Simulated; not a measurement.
**Hf on a Zr site in ZrSiO4**

Level of theory: PBEsol, no spin polarisation, scalar-relativistic; plane waves to 420 eV (PAW set soft_2), k-mesh 2×2×2.

The relaxed host crystal (Kohn–Sham gap 4.70 eV):

```
Zr Si O
1.0
    -3.30809    3.30809    2.98847
     3.30809   -3.30809    2.98847
     3.30809    3.30809   -2.98847
Zr Si O
2 2 8
Direct
  0.00000 0.00000 0.00000
  0.75000 0.25000 0.50000
  0.50000 0.50000 0.00000
  0.25000 0.75000 0.50000
  0.13461 0.31898 0.81563
  0.06898 0.75335 0.68437
  0.06898 0.38461 0.31563
  0.50335 0.31898 0.18437
  0.68102 0.49665 0.81563
  0.61539 0.93102 0.68437
  0.24665 0.93102 0.31563
  0.68102 0.86539 0.18437
```

Supercell of 36 atoms, rows of the matrix [[0,-1,-1],[1,0,1],[-2,-1,0]] times the cell vectors; Hf on a Zr site at (0.000, 0.000, 0.000) in fractions of the cell above. Atoms are relaxed at the host's cell. The cell loses 1 of its 6 Zr, so this is a heavily doped crystal.

Distances from the Hf atom (Å), by shell of the perfect crystal:

| shell | perfect crystal | relaxed, charge 0 |
| --- | --- | --- |
| 4 O | 2.13 | 2.12 |
| 4 O | 2.26 | 2.26 |
| 2 Si | 2.99 | 2.98 |

| charge | gap of the cell on the mesh (eV) | carriers |
| --- | --- | --- |
| 0 | 4.72 | none in the bands |

On this mesh the host's own supercell has a gap of 4.73 eV.

Formation energy of the neutral defect: -0.12 eV, taking atoms from and to the elements' standard states (no corrections for gases), so it belongs to those chemical potentials alone.

A negative value doesn't mean that the atoms enter by themselves: with the elements as reservoirs, compounds of them would form first.

Relaxed cell at charge 0:

```
ZrSiO4 Hf_Zr charge 0
1.0
    -6.6162    0.0000    0.0000
     0.0000    6.6162    0.0000
     3.3081   -3.3081   -8.9654
Hf Zr Si O
1 5 6 24
Direct
  0.3333 0.3333 0.6667
  0.6666 0.6666 0.3332
  0.0000 0.0000 0.0001
  0.2501 0.7501 0.5002
  0.5833 0.0833 0.1667
  0.9166 0.4166 0.8332
  0.8333 0.8333 0.6667
  0.1669 0.1669 0.3338
  0.4997 0.4997 0.9995
  0.7501 0.2501 0.5002
  0.0833 0.5833 0.1667
  0.4166 0.9166 0.8331
  0.8936 0.7092 0.7873
  0.2275 0.0435 0.4549
  0.5601 0.3757 0.1202
  0.6252 0.3102 0.6205
  0.9593 0.6436 0.2873
  0.2925 0.9769 0.9539
  0.9953 0.3102 0.6205
  0.3280 0.6436 0.2873
  0.6613 0.9769 0.9539
  0.2275 0.4114 0.4549
  0.5601 0.7445 0.1202
  0.8936 0.0781 0.7873
  0.9575 0.7730 0.5461
  0.2910 0.1066 0.2131
  0.6232 0.4392 0.8784
  0.6897 0.3742 0.3795
  0.0230 0.7074 0.0460
  0.3564 0.0415 0.7128
  0.6897 0.0053 0.3795
  0.0230 0.3386 0.0460
  0.3564 0.6713 0.7128
  0.9222 0.1066 0.2131
  0.2552 0.4392 0.8784
  0.5886 0.7730 0.5461
```

Caveats: semilocal functionals make gaps too small, which shifts levels too; small supercell, so energies and levels can be off by tenths of an eV; the atoms kept the symmetry of the start, so a distorted state could lie lower.

Cost: 4 of the runs behind this (inputs of 12 to 36 atoms) needed 3.7 to 19 s of wall time each, on 8 threads of Arm Neoverse V1. Among them: PBEsol single point (36 atoms), 3.7 s; PBEsol relaxation (36 atoms), 10 s; PBEsol cell relaxation (12 atoms), 19 s. Launch command: `dft run input.yaml --threads 8 --pin off --max-ram 16384MiB --backend cpu --events-out ev --progress --plain --runs-dir out`. The times give a sense of scale, and aren't a controlled comparison. The machines were shared, and the program was a development build.
